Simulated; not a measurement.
## Electrostatic potentials at the O nuclei in Sr₄Al₆WO₁₆

Cell: a Materials Project structure (computed, not necessarily an observed phase), atoms as given.

Space group I-43m (No. 217); a = 9.5125 Å.

```csv
site,Wyckoff,site symmetry,x,y,z
Sr,8c,.3m,0.7463,0.2537,0.2537
Al,12d,-4..,0.5000,0.2500,0.0000
W,2a,-43m,0.0000,0.0000,0.0000
O12,24g,..m,0.5020,0.8419,0.1581
O23,8c,.3m,0.3923,0.3923,0.3923
```

One atom of each set is listed; the run and its k-mesh use a cell of 27 atoms with edges of 8.24, 8.24, 8.24 Å.

Method: Kohn–Sham DFT, PBE, plane waves and PAW, scalar-relativistic, 420 eV cutoff, Γ-centred 3×3×3 k-points, Fermi–Dirac smearing 0.02 eV.

The potential at a nucleus is that of all electrons and the other nuclei. A higher potential binds the core electrons more strongly, so differences between sites of one element are the initial-state part of core-level shifts.

Task: Rank the O sites by the potential at the nucleus, lowest first, and give each against the lowest.
A. O23: 1 W at 1.78 Å; also 1 Sr at 2.40 Å
B. O12: 2 Al at 1.74 Å, angle 150°; also 2 Sr at 2.67–2.69 Å

Result: B (0.00 V), A (1.17 V).

The largest force is 0.3 eV/Å, so the atoms aren't at the calculated equilibrium and relaxing them would move these values.

The run behind this (27 atoms in its input) took 38 s of wall time on one thread of Arm Neoverse V1. Command: `dft run input.yaml --threads 1 --pin off --max-ram 2560MiB --backend cpu --events-out ev --progress --plain --runs-dir out`. The host was shared, and the program was a development build.
